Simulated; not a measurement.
Relaxed bulk C:

```
CELL_PARAMETERS angstrom
2.46651 0.00000 0.00000
-1.23325 2.13606 0.00000
0.00000 0.00000 24.03206
ATOMIC_POSITIONS crystal
C 0.00000 0.00000 0.59151
C 0.00000 0.00000 0.40849
C 0.33333 0.66667 0.40848
C 0.66667 0.33333 0.59152
```

Miller indices refer to the conventional cell of P-3m1 (No. 164), a = 2.467 Å, b = 2.467 Å, c = 24.032 Å, α = 90.00°, β = 90.00°, γ = 120.00°.

Consider the (001) slab of 4 planes, 43.7 Å thick with 15 Å of vacuum as cut; outer planes C (top) and C (bottom), all atoms relaxed.

These are results of DFT PBE, scalar-relativistic, plane waves, PAW, not measurements. Settings: cutoff 420 eV, Γ-centred mesh 15×15×1 on the computed 8-atom cell, Gaussian smearing of 0.10 eV; no spin polarisation. The cell repeats along c with a dipole correction in the vacuum.

The surface energy is small: either the cut is weakly bound (this functional has no dispersion correction), or the bulk reference is not the lowest structure.

Q: Estimate the surface energy (mean of both faces).

A: 0.00 J/m². The planes beside the cut are bound mostly by dispersion, which this functional leaves out, so the real surface energy is several times higher.

Q: Give the work function.

A: 4.25 eV.

Q: The top two planes lie 19.633 Å apart in the bulk. How does relaxation change this?

A: The spacing becomes 19.633 Å (0.0 %). No atom moved: the forces on the slab as cut lay under the relaxation's threshold already, so smaller changes aren't resolved.

The reference crystal is a form of C, which isn't its usual structure.

Wall times, where recorded: PBE single point (2 runs, 4 to 8 atoms), 3.9 to 16 s each; PBE relaxation (8 atoms), 26 s; PBE cell relaxation (4 atoms), 44 s. They ran on one thread of Intel Xeon 6975P-C (Granite Rapids) or virtual AMD Turin (Zen 5). Launch command: `dft run input.yaml --threads 1 --pin off --max-ram 2560MiB --backend cpu --events-out ev --progress --plain --runs-dir out`. This isn't a like-for-like benchmark. The hosts were shared, so the times are rough. The program was a development build.
